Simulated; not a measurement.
# AgCl: LAPW beside PAW

Does the method matter for AgCl? The same cell, functional and mesh are run with LAPW, all electrons, PAW on the default files and datasets made for this crystal.

Computed with an electronic-structure code (DFT PBE, scalar-relativistic, unless a step's input says otherwise).

## Step 1: Starting point

The structure is cubic, space group Fm-3m (No. 225). The conventional cell has a = 5.546 Å, b = 5.546 Å, c = 5.546 Å, α = 90.00°, β = 90.00°, γ = 90.00°. Ag (site symmetry m-3m) is surrounded by 6 Cl at 2.77 Å. Cl (site symmetry m-3m) is surrounded by 6 Ag at 2.77 Å.

Structure file:

```xyz
2
Lattice="0.0000 2.7731 2.7731 2.7731 0.0000 2.7731 2.7731 2.7731 0.0000" Properties=species:S:1:pos:R:3 pbc="T T T"
Ag    2.7731    2.7731    2.7731
Cl    0.0000    0.0000    0.0000
```

Structure: COD 9011666, as refined from experiment and not relaxed.

Atoms are numbered in the order of the input: Ag1, Cl2.

## Step 2: LAPW, all electrons

Contents of input.yaml:

```yaml
crystal:
  lattice:
    - [0.0, 2.77315, 2.77315]
    - [2.77315, 0.0, 2.77315]
    - [2.77315, 2.77315, 0.0]
  atoms:
    - { symbol: Ag, position: [0.5, 0.5, 0.5] }
    - { symbol: Cl, position: [0.0, 0.0, 0.0] }
kpoints:
  mp_grid: { grid: [9, 9, 9] }
  band_path:
    path:
      - [0.0, 0.0, 0.0]
      - [0.5, 0.0, 0.5]
      - [0.625, 0.25, 0.625]
      - [0.375, 0.375, 0.75]
      - [0.0, 0.0, 0.0]
      - [0.5, 0.5, 0.5]
      - [0.5, 0.25, 0.75]
      - [0.5, 0.0, 0.5]
    npoints: 14
scf:
  occupations: { method: fermi_dirac, width: 0.01 }
hamiltonian:
  xc: pbe
  pseudopotentials: { kind: all_electron, lapw: { basis_error: 0.0005 } }
output:
  forces: true
  stress: true
  eigenvalues: true
  populations: true
  dos: { projected: true, de: 0.2, e_range: [-14, 8] }
```

The run is started by

```
$ dft run input.yaml --threads 1 --pin off --max-ram 2048MiB --backend cpu --events-out ev --progress --plain --runs-dir out
```

## Step 3: PAW on the default files

Edit input.yaml of step 2 so:

```diff
@@ -25,3 +25,3 @@
   xc: pbe
-  pseudopotentials: { kind: all_electron, lapw: { basis_error: 0.0005 } }
+  pseudopotentials: { kind: paw }
 output:
@@ -30,3 +30,9 @@
   eigenvalues: true
+  efg: { contact_densities: true }
   populations: true
+  bader: true
   dos: { projected: true, de: 0.2, e_range: [-14, 8] }
+  write_density: true
+  write_potential: true
+  elf: true
+  volumetric_format: npy
```

## Step 4: Datasets made for this crystal

Edit input.yaml of step 3 so:

```diff
@@ -20,3 +20,3 @@
       - [0.5, 0.0, 0.5]
-    npoints: 14
+    npoints: 8
 scf:
@@ -25,3 +25,3 @@
   xc: pbe
-  pseudopotentials: { kind: paw }
+  pseudopotentials: { kind: all_electron, datasets: crystal }
 output:
@@ -31,8 +31 @@
   efg: { contact_densities: true }
-  populations: true
-  bader: true
-  dos: { projected: true, de: 0.2, e_range: [-14, 8] }
-  write_density: true
-  write_potential: true
-  elf: true
-  volumetric_format: npy
```

(Steps that only read results are left out.)

Q: Predict the outcome of this session. Wanted: pressure; gap; Bader charges; highest ELF.

The runs gave:

```
           quantity                                           value
           pressure  LAPW 1.61, PAW 1.61, crystal datasets 1.62 GPa
         gap (LAPW)                   0.91 eV, indirect from L to Γ
Bader charges (PAW)                          Ag1 +0.58, Cl2 -0.58 e
  highest ELF (PAW)                            0.87, 0.74 Å from Cl
```

The pressure of 1.6 GPa pushes the cell to expand, with the atoms held in place. A gap opens: 0.91 eV, indirect from L to Γ. It is the Kohn-Sham gap of a semilocal functional, which mostly lies below the gap found in experiment. Against the measured gap of AgCl, 3.249 eV (indirect; a printed reference work, data compilation), the calculated 0.91 eV is off by -71.9 %. So large a miss can be the level of theory's own, or it may mean another phase, state or a wrong row. Semilocal functionals fall short of gaps. The calculation has no temperature and no excitons, and leaves out spin-orbit coupling. The top eV of the valence band is mostly Ag 4d (55 % of the projected weight). The projection holds only the free atom's occupied shells (Ag 5s, Ag 4d, Cl 3p in this range). PAW lies less than 0.01 GPa from LAPW in pressure and less than 0.01 eV in the gap.

**Sources of the measured values.**

From a printed reference work, data compilation, for a bulk crystal of AgCl: band gap 3.249 eV (indirect).

Timing: 3 timed runs behind this (inputs of 2 atoms) needed 8.5 to 11 s of wall time each, on one thread of Arm Neoverse V2. The hosts were shared, and the program was a development build.
